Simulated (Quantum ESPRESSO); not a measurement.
Runs of Quantum ESPRESSO 7.5 on BaO. Symmetry: Fm-3m, No. 225, cubic system. Conventional cell: a = 5.500 Å, b = 5.500 Å, c = 5.500 Å, α = 90.00°, β = 90.00°, γ = 90.00°. Around Ba (site symmetry m-3m) lie 6 O at 2.75 Å. O (site symmetry m-3m) has 6 Ba at 2.75 Å as nearest neighbours. 

```csv
level,potentials or basis,k mesh,form of the LDA correlation,gap on the mesh (eV),pressure (GPa)
PBE,PseudoDojo 0.4.1 SR PBE standard,"6 × 6 × 6, shifted",-,-,(a)
LDA,PseudoDojo 0.4.1 SR LDA standard,10 × 10 × 10,PW92,1.80,-2.1
BLYP,PseudoDojo 0.4.1 SR PBE standard,"6 × 6 × 6, shifted",-,-,7.2
LDA,PseudoDojo 0.4.1 SR LDA standard,"6 × 6 × 6, shifted",PW92,-,-2.1
LDA,PseudoDojo 0.4.1 SR LDA standard,6 × 6 × 6,PW92,1.80,-2.1
AM05,PseudoDojo 0.4.1 SR PBE standard,"6 × 6 × 6, shifted",-,-,1.4
PBEsol,PseudoDojo 0.4.1 SR PBEsol standard,"6 × 6 × 6, shifted",-,-,0.3
WC,PseudoDojo 0.4.1 SR PBE standard,"6 × 6 × 6, shifted",-,-,(b)
```

Alike in all rows: task dielectric tensor; no spin polarisation; cell as given; cutoff (eV) 1143; smearing fermi-dirac 0.05 eV.

Fill in the values left out.

(a) 3.8; (b) 0.5.

Caveats: this release of the barium file is off; the potentials were made for another functional, which shifts forces and pressure (some runs); the cell is more than 3 GPa from zero pressure, which shifts response properties (some runs); on a mesh that holds Γ this program's dielectric tensor can be off by some percent beyond the error of the mesh (some runs); spin-orbit coupling is left out, which moves the levels of the heavy elements (some runs).

A k mesh can miss the band edges, and the runs leave out spin-orbit coupling on Ba.

Time and hardware: 8 timed runs behind this (inputs of 2 atoms) took 2.5 to 7.8 min of wall time each (median 2.8 min), on one thread of AMD EPYC 7R43 (Zen 3) or Intel Xeon Platinum 8375C (Ice Lake). The hosts were shared with other jobs, which can slow a run.
